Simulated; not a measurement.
# ScPb3 under changes of volume

One of the cells (28.400 Å³/atom); the others are scaled copies at fixed shape and fractional positions:

```
CELL_PARAMETERS angstrom
-2.26730 2.26730 5.52468
2.26730 -2.26730 5.52468
2.26730 2.26730 -5.52468
ATOMIC_POSITIONS crystal
Pb 0.50000 0.50000 0.00000
Pb 0.25000 0.75000 0.50000
Pb 0.75000 0.25000 0.50000
Sc 0.00000 0.00000 0.00000
```

The cell comes from a database or a generator and needn't be the stable form of this composition.

| Property | Result |
| --- | --- |
| Program | unnamed code |
| Functional | PBE |
| Potentials or basis | built-in PAW |
| Cutoff | 420 eV (not typed: the program's choice for these potentials) |
| k mesh | 8 × 8 × 8 |
| Occupations | fermi-dirac, width 0.05 eV |
| Spin | no spin polarisation |

```csv
volume (Å³/atom),energy over the lowest point (meV/atom),pressure (GPa)
26.696,15.01,3.2
27.264,5.90,2.0
27.832,1.05,0.8
28.400,0.00,-0.2
28.968,2.37,-1.1
29.536,7.78,-1.9
30.104,?,?
```

Task: What does the run at 30.104 Å³/atom give?

Result: Energy over the lowest point 15.93 meV/atom; pressure -2.6 GPa.

Worked out: A Birch-Murnaghan fit of order 3 (a polynomial in V^(-2/3)) to the other rows has its minimum at 28.28 Å³/atom with B0 = V·E''(V) = 49 GPa and B' = 4.5 at fixed shape and positions, which overstates the stiffness. It gives 15.93 meV/atom at 30.104 Å³/atom, against the run's 15.93, and -dE/dV = -2.7 GPa, against -2.6.

Energies are extrapolated to zero smearing.

Time and hardware: 7 timed runs behind this (PBE single point; inputs of 4 atoms) needed 9.2 to 12 s of wall time each (median 11 s), on 2 threads of Arm Neoverse N1. Launch command: `dft run input.yaml --threads 2 --pin off --max-ram 5120MiB --backend cpu --events-out ev --progress --plain --runs-dir out`. The hosts were shared, and the program was a development build.
